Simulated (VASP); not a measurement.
A run of VASP 6.6.1 is set up as follows.

File INCAR:

```
PREC = Accurate
ENCUT = 520
EDIFF = 1E-6
ISMEAR = 0
SIGMA = 0.01
LREAL = False
LASPH = True
NELM = 60
ALGO = Normal
ISIF = 2
LWAVE = False
LCHARG = True
GGA = PE
LELF = True
LVHAR = True
NBANDS = 26
```

File KPOINTS:

```
Automatic mesh
0
Gamma
  5 5 3
```

The input POSCAR:

```
GaAs
1.0
    4.0461533951      0.0000000000      0.0000000000
   -2.0230766975      3.5041131141      0.0000000000
    0.0000000000      0.0000000000      6.6727691495
Ga As
2 2
Direct
    0.3333333333      0.6666666667      1.0000000000
    0.6666666667      0.3333333333      0.5000000000
    0.3333333333      0.6666666667      0.3740000000
    0.6666666667      0.3333333333      0.8740000000
```

Potentials or basis: VASP PAW PBE potentials, release 64 (Ga_d, As).

Launch:

```bash
$ cat potpaw_PBE.64/Ga_d/POTCAR potpaw_PBE.64/As/POTCAR > POTCAR
$ mpirun -np 1 vasp_std > vasp.out
```

Predict the band gap on the k mesh.

0.18 eV, direct.

What does it give for the largest force?

0.004 eV/Å.

Estimate the pressure.

0.3 GPa.

Forces on the atoms (eV/Å):
```
Ga   0.000  0.000  0.004
Ga   0.000  0.000  0.004
As   0.000  0.000 -0.004
As   0.000  0.000 -0.004
```

As with any semilocal functional, this PBE gap is likely too small.

The PBE single point behind this (4 atoms in its input) took 26 s on one MPI rank of Intel Xeon Platinum 8259CL (Skylake/Cascade Lake). The host was shared, so the time is rough.
